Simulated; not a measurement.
KCoF3: relaxation of cell and atoms with PBEsol

KCoF3:

```
Co K F
1.0
     4.07100    0.00000    0.00000
     0.00000    4.07100    0.00000
     0.00000    0.00000    4.07100
Co K F
1 1 3
Direct
  0.50000 0.50000 0.50000
  0.00000 0.00000 0.00000
  0.50000 0.50000 0.00000
  0.50000 0.00000 0.50000
  0.00000 0.50000 0.50000
```

```
Program             : unnamed code
Task                : relaxation of cell and atoms
Functional          : PBEsol
Potentials or basis : built-in PAW
Cutoff              : 420 eV (not typed: the program's choice for these potentials)
k mesh              : 7 × 7 × 7
Occupations         : fermi-dirac, width 0.05 eV
Spin                : collinear spin, ferromagnetic start
Starting moments    : [2.0, 0.0, 0.0, 0.0, 0.0] μB
```

```
Relaxed volume                         : 13.10 Å³/atom
Relaxed cell                           : a = 4.031 Å, b = 4.031 Å, c = 4.031 Å, α = 90.00°, β = 90.00°, γ = 90.00°
Space group after relaxing (to 0.05 Å) : Pm-3m (No. 221)
Energy gained by relaxing              : 2.8 meV/atom
Ionic steps                            : 6
Pressure after relaxing                : 0.0 GPa
Band gap on the k mesh                 : none (metal or under the smearing width)
Net moment                             : 3.00 μB per cell
Absolute moment                        : 3.02 μB per cell
Site moments                           : Co +2.55; K -0.00; F +0.09 μB
```

The path:
```
step  energy change (eV)  largest force (eV/Å)  volume (Å³)
   1              0.0000                0.0000        67.47
   2             -0.0153                0.0000        66.36
   3             -0.0202                0.0000        65.62
   4             -0.0144                0.0000        65.62
   5             -0.0149                0.0000        65.51
   6             -0.0141                0.0000        65.51
```

Final structure:
```yaml
crystal:
  lattice:
    - [4.03128, 0.00000, 0.00000]
    - [0.00000, 4.03128, 0.00000]
    - [0.00000, 0.00000, 4.03128]
  atoms:
    - { symbol: Co, position: [0.50000, 0.50000, 0.50000] }
    - { symbol: K, position: [0.00000, 0.00000, 0.00000] }
    - { symbol: F, position: [0.50000, 0.50000, 0.00000] }
    - { symbol: F, position: [0.50000, 0.00000, 0.50000] }
    - { symbol: F, position: [0.00000, 0.50000, 0.50000] }
```

Levels at points of the mesh, in eV from the Fermi level:
Spin up:
```
           k point  band 22  band 23  band 24  band 25  band 26  band 27  band 28  band 29
(0.00, 0.00, 0.00)    -2.85    -2.76    -2.76    -2.76     2.45     6.14     6.14     8.46
```
Spin down:
```
           k point  band 20  band 21  band 22  band 23  band 24  band 25  band 26  band 27
(0.00, 0.00, 0.00)    -4.32    -0.62    -0.62    -0.62     0.72     0.72     2.73     6.16
```

It took 14 s on 2 threads of AMD EPYC 7R13 Processor (Zen 3), with other jobs on the host, peak memory 0.43 GiB.

Caveat: the plane-wave basis is chosen anew once the cell has moved, so the energies of steps on either side of that aren't comparable; the pressure holds a Pulay correction of +0.6 GPa for the finite cutoff; a cell with one magnetic atom can't hold antiferromagnetic order, which such compounds often take; semilocal functionals often make such compounds metallic where correlation or magnetic order opens a gap, which also shifts bond lengths; the PAW data sets come from PBE, with cores solved anew for the run's functional, which leaves a small shift of forces and pressure. With open d or f shells a metallic result of PBEsol can be an artefact of self-interaction; +U or a hybrid may open a gap.
